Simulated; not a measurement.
# ScCu: further runs on the relaxed cell

One table from this session's results is given with a row withheld; the runs are named, their logs left out.

Program: an electronic-structure code. Level of theory: DFT PBE, scalar-relativistic, plane waves, PAW. These are calculated values, not measurements.

1 further run of the same task is left out (set aside as unsound or not needed).

### The structure to begin with

The structure is cubic, space group Pm-3m (No. 221). Conventional cell: a = 3.259 Å, b = 3.259 Å, c = 3.259 Å, α = 90.00°, β = 90.00°, γ = 90.00°. Sc (site symmetry m-3m) has 8 Cu at 2.82 Å as nearest neighbours. Around Cu (site symmetry m-3m) lie 8 Sc at 2.82 Å.

Structure file:

```cif
data_structure
_symmetry_space_group_name_H-M 'Pm-3m'
_symmetry_Int_Tables_number 221
_cell_length_a 3.2587
_cell_length_b 3.2587
_cell_length_c 3.2587
_cell_angle_alpha 90.000
_cell_angle_beta 90.000
_cell_angle_gamma 90.000
_cell_volume 34.60
loop_
_atom_site_label
_atom_site_type_symbol
_atom_site_symmetry_multiplicity
_atom_site_Wyckoff_symbol
_atom_site_fract_x
_atom_site_fract_y
_atom_site_fract_z
_atom_site_occupancy
Sc1 Sc 1 b 0.50000 0.50000 0.50000 1
Cu1 Cu 1 a 0.00000 0.00000 0.00000 1
```

It is the result of an earlier relaxation at this level (volume 17.30 Å³/atom; gap on the mesh: none (metal)).

The first run:

File input.yaml:

```yaml
crystal:
  lattice:
    - [3.2586757637, 0.0, 0.0]
    - [0.0, 3.2586757637, 0.0]
    - [0.0, 0.0, 3.2586757637]
  atoms:
    - { symbol: Sc, position: [0.5, 0.5, 0.5] }
    - { symbol: Cu, position: [0.0, 0.0, 0.0] }
basis:
  ecutwfc: 420
kpoints:
  mp_grid: { grid: [14, 14, 14] }
  band_path:
    path:
      - [[0.0, 0.0, 0.0], [0.0, 0.5, 0.0], [0.5, 0.5, 0.0], [0.0, 0.0, 0.0], [0.5, 0.5, 0.5], [0.0, 0.5, 0.0]]
      - [[0.5, 0.5, 0.5], [0.5, 0.5, 0.0]]
    npoints: 14
hamiltonian:
  xc: pbe
scf:
  occupations: { method: gaussian, width: 0.1 }
  n_extra_bands: 6
output:
  forces: true
  stress: true
  eigenvalues: true
  populations: true
  dos: { projected: true, de: 0.02, nscf_kmesh: { grid: [21, 21, 21] } }
  bader: true
  write_density: true
  write_potential: true
  elf: true
  volumetric_format: npy
```

Command:

```sh
dft run input.yaml --threads 1 --pin off --max-ram 2560MiB --backend cpu --events-out ev --progress --plain --runs-dir out
```

Steps of the session up to this table: Bands, states and charges; The cell under PBEsol; Relaxing with LDA; Relaxing with PBE+D3(BJ).

One table of the session follows, with a row left open; its other results are not shown here.

It belongs to the step «One structure, several functionals». 

```
functional  a (Å)  b (Å)  c (Å)  volume (Å³/atom)
       PBE  3.259  3.259  3.259             17.30
    PBEsol  3.209  3.209  3.209             16.53
       LDA      ?      ?      ?                 ?
PBE+D3(BJ)  3.204  3.204  3.204             16.44
```

Estimate the missing values for LDA.

As computed: a (Å): 3.167; b (Å): 3.167; c (Å): 3.167; volume (Å³/atom): 15.88. In the column «a (Å)» it is the lowest.

Caveats from the session: The projections leave out shells that the potentials don't hold, such as empty d states.

Wall times with 2 atoms in the input, where recorded: PBE cell relaxation, 14 s; PBE single point, 34 s; PBE+D3(BJ) cell relaxation, 37 s; LDA cell relaxation, 37 s; PBEsol cell relaxation, 37 s. They ran on one thread of Arm Neoverse N1 or Intel Xeon Platinum 8488C (Sapphire Rapids). The times give a sense of scale, and aren't a controlled comparison. The hosts were shared, so the times are rough. The program was a development build.
